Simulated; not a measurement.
# CrAgSe2 (R3m): zero-pressure volume and bulk modulus with revPBE + D4

One table from this session's results is given with a row withheld; the runs are named, their logs left out.

Program: an electronic-structure code. Level of theory: DFT revPBE + D4, scalar-relativistic, plane waves, PAW. These are calculated values, not measurements.

7 further runs of the same task are left out: 6 that didn't finish, 1 set aside as unsound or not needed. Runs told in other sessions of the task aren't counted.

## Starting point

The structure is trigonal, space group R3m (No. 160). The conventional cell has a = 3.702 Å, b = 3.702 Å, c = 20.998 Å, α = 90.00°, β = 90.00°, γ = 120.00°. Cr (site symmetry 3m) has 6 Se at 2.51 to 2.56 Å in its first shell of neighbours. Around Ag (site symmetry 3m) lie 4 Se at 2.52 to 2.77 Å. Se (site symmetry 3m) is surrounded by 3 Cr at 2.51 Å and 1 Ag at 2.52 Å. Around Se (site symmetry 3m) lie 3 Cr at 2.56 Å and 3 Ag at 2.77 Å.

Structure file:

```cif
data_structure
_symmetry_space_group_name_H-M 'P 1'
_symmetry_Int_Tables_number 1
_cell_length_a 7.3184
_cell_length_b 7.3184
_cell_length_c 7.3184
_cell_angle_alpha 29.303
_cell_angle_beta 29.303
_cell_angle_gamma 29.303
_cell_volume 83.09
loop_
_atom_site_label
_atom_site_type_symbol
_atom_site_fract_x
_atom_site_fract_y
_atom_site_fract_z
_atom_site_occupancy
Cr1 Cr 0.99540 0.99540 0.99540 1
Ag1 Ag 0.14616 0.14616 0.14616 1
Se1 Se 0.26636 0.26636 0.26636 1
Se2 Se 0.72907 0.72907 0.72907 1
```

At PBE, an earlier run found 2.17 GPa for this cell of 20.771 Å³/atom (8×8×8 mesh), mesh gap 0.44 eV, spin moments in the atoms' spheres Cr 2.79; Se -0.08 μB.

Set-up of the first run:

input.yaml reads:

```yaml
crystal:
  lattice:
    - [1.8511448054, 1.0687589517, 6.9993127177]
    - [-1.8511448054, 1.0687589517, 6.9993127177]
    - [0.0, -2.1375179034, 6.9993127177]
  atoms:
    - { symbol: Cr, position: [-0.004598792, -0.004598792, -0.004598792], spin: 3.07 }
    - { symbol: Ag, position: [0.146164576, 0.146164576, 0.146164576] }
    - { symbol: Se, position: [0.2663612476, 0.2663612476, 0.2663612476] }
    - { symbol: Se, position: [0.7290729684, 0.7290729684, 0.7290729684] }
basis:
  ecutwfc: 420
  ecutrho_ratio: 4
kpoints:
  mp_grid: { grid: [8, 8, 8] }
hamiltonian:
  xc: revpbe
  dispersion: d4
scf:
  occupations: { method: gaussian, width: 0.05 }
output:
  forces: true
  stress: true
  eigenvalues: true
  populations: true
magnetization:
  spin_polarized: true
relax:
  f_tol: 0.02
  max_steps: 40
  cell: { stress_tol: 0.2, fix: [volume] }
checkpoint:
  read: start.run
  write: ck
  compress: false
  write_wavefunctions: false
  write_every: 100000
```

start.run holds the state of a PBE run on this cell.

Command:

```
$ dft run input.yaml --threads 4 --pin off --max-ram 8192MiB --backend cpu --events-out ev --progress --plain --runs-dir out
```

Among the steps run: At the given cell; Stepping to 20.485 Å³/atom; Stepping to 20.147 Å³/atom; Volume × 0.98 of the new zero; Volume × 1.02 of the new zero; Volume × 0.96 of the new zero; Volume × 1.04 of the new zero.

One table of the session follows, with a row left open; its other results are not shown here.

It belongs to the step «Energy and pressure against volume». 

```
volume (Å³/atom)  energy (meV/atom)  pressure (GPa)
          19.341               7.80            3.22
          19.744                  ?               ?
          20.147               0.00            0.00
          20.550               1.77           -1.38
          20.953               6.81           -2.61
```

Q: Estimate the row for volume (Å³/atom) = 19.744 from the others.

Worked estimate for «energy (meV/atom)». A straight line through the neighbours (19.341, 7.80) and (20.147, 0.00) gives 7.80 + (0.00 − 7.80) × (19.744 − 19.341) / (20.147 − 19.341) = 3.90; a parabola fitted to 3 rows on both sides gives 2.01.

The run gave: energy (meV/atom): 1.88; pressure (GPa): 1.53. In «energy (meV/atom)» the line misses by +2.02 and the parabola by +0.13.

Time and hardware: 8 of the runs behind this (inputs of 4 atoms) took 53 to 56 s of wall time each (median 54 s), on 4 threads of Arm Neoverse V1. Among them: PBE fixed-volume relaxation, 56 s. The hosts were shared with other jobs. The program was a development build.
